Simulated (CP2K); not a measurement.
Set up this calculation in CP2K 2026.2, as the native input.

```
Task                                : single point
Functional                          : PBE
Potentials or basis                 : POTENTIAL_UZH Ni GTH-PBE-q18; TZVP-MOLOPT-PBE-GTH basis
Density cutoff                      : 8844 eV
k mesh                              : 13 × 13 × 13
Occupations                         : fermi-dirac, width 0.05 eV
Spin                                : collinear spin, ferromagnetic start
Starting moments                    : [1.0] μB
SCF solver                          : diagonalisation with k points
Quickstep method                    : GPW
EPS_DEFAULT                         : 1.0E-10
EPS_SCF                             : 1.0E-6
MAX_SCF                             : 150
SCF_GUESS                           : ATOMIC
k points reduced by the point group : yes
Mesh centred on Gamma               : yes
CHOLESKY                            : OFF
EPS_EIGVAL                          : 1.0E-7
MIXING METHOD                       : BROYDEN_MIXING
MIXING ALPHA                        : 0.2
NBUFFER                             : 10
NGRIDS                              : 5
Basis sets                          : Ni TZVP-MOLOPT-PBE-GTH-q18
Potentials                          : Ni GTH-PBE-q18 of POTENTIAL_UZH
MULTIPLICITY of the start           : 3
ADDED_MOS                           : [11, 13]
REL_CUTOFF (Ry)                     : 60 Ry
MIXING BETA (1/bohr)                : 1.5 1/bohr
CUTOFF of the grids                 : 650 Ry
```

Ni:

```
CELL_PARAMETERS angstrom
2.49296 0.00000 0.00000
1.27728 2.10989 0.00000
1.26180 0.66422 1.99473
ATOMIC_POSITIONS crystal
Ni 0.00651 0.01144 0.96710
```

The cell isn't the ideal one: cell strained at random at fixed volume.

One way to write it, as run:

ni_scf.inp

```
&GLOBAL
  PROJECT ni_scf
  RUN_TYPE ENERGY_FORCE
  PRINT_LEVEL LOW
&END GLOBAL
&FORCE_EVAL
  METHOD QS
  STRESS_TENSOR ANALYTICAL
  &DFT
    BASIS_SET_FILE_NAME BASIS_MOLOPT_UZH
    POTENTIAL_FILE_NAME POTENTIAL_UZH
    UKS T
    MULTIPLICITY 3
    &MGRID
      CUTOFF 650
      REL_CUTOFF 60
      NGRIDS 5
    &END MGRID
    &QS
      METHOD GPW
      EPS_DEFAULT 1.0E-10
    &END QS
    &KPOINTS
      SCHEME MONKHORST-PACK 13 13 13
      GAMMA_CENTERED T
      SYMMETRY T
      SYMMETRY_BACKEND SPGLIB
    &END KPOINTS
    &SCF
      SCF_GUESS ATOMIC
      EPS_SCF 1.0E-6
      MAX_SCF 150
      ADDED_MOS 11 13
      CHOLESKY OFF
      EPS_EIGVAL 1.0E-7
      &DIAGONALIZATION ON
        ALGORITHM STANDARD
      &END DIAGONALIZATION
      &MIXING ON
        METHOD BROYDEN_MIXING
        ALPHA 0.2
        BETA 1.5
        NBUFFER 10
      &END MIXING
      &SMEAR ON
        METHOD FERMI_DIRAC
        ELECTRONIC_TEMPERATURE 580.23
      &END SMEAR
    &END SCF
    &XC
      &XC_FUNCTIONAL
        &GGA_X_PBE
        &END GGA_X_PBE
        &GGA_C_PBE
        &END GGA_C_PBE
      &END XC_FUNCTIONAL
    &END XC
    &PRINT
      &KPOINTS ON
      &END KPOINTS
      &MULLIKEN ON
      &END MULLIKEN
      &MO ON
        ENERGIES T
        OCCUPATION_NUMBERS T
        &EACH
          QS_SCF 0
        &END EACH
        ADD_LAST NUMERIC
      &END MO
      &LOWDIN ON
      &END LOWDIN
      &HIRSHFELD ON
        SHAPE_FUNCTION DENSITY
      &END HIRSHFELD
    &END PRINT
  &END DFT
  &SUBSYS
    &CELL
      ABC 2.4929649297 2.4663887757 2.4519903283
      ALPHA_BETA_GAMMA 60.1167177824 59.0291699935 58.8103068445
      PERIODIC XYZ
    &END CELL
    &COORD
      SCALED
      Ni  0.0065090000 0.0114400000 -0.0328950000
    &END COORD
    &KIND Ni
      BASIS_SET TZVP-MOLOPT-PBE-GTH-q18
      POTENTIAL GTH-PBE-q18
      MAGNETIZATION 1.0
    &END KIND
    &PRINT
      &ATOMIC_COORDINATES ON
      &END ATOMIC_COORDINATES
      &CELL ON
      &END CELL
    &END PRINT
  &END SUBSYS
  &PRINT
    &FORCES ON
    &END FORCES
    &STRESS_TENSOR ON
    &END STRESS_TENSOR
  &END PRINT
&END FORCE_EVAL
```

Potentials or basis: POTENTIAL_UZH Ni GTH-PBE-q18; TZVP-MOLOPT-PBE-GTH basis.

Launch:

```console
$ OMP_NUM_THREADS=1 cp2k.psmp -i ni_scf.inp -o ni_scf.out
```

It gave:

```
Pressure        : 7.8 GPa
Net moment      : 0.63 μB per cell
Absolute moment : 0.72 μB per cell
Site moments    : Ni +0.63 μB
```

Caveat: the basis of atomic orbitals isn't converged, which shifts pressures, moduli and gaps.

Run time: 21 min on 1 thread of Arm Neoverse V1, with other jobs on the host, peak memory 0.68 GiB.
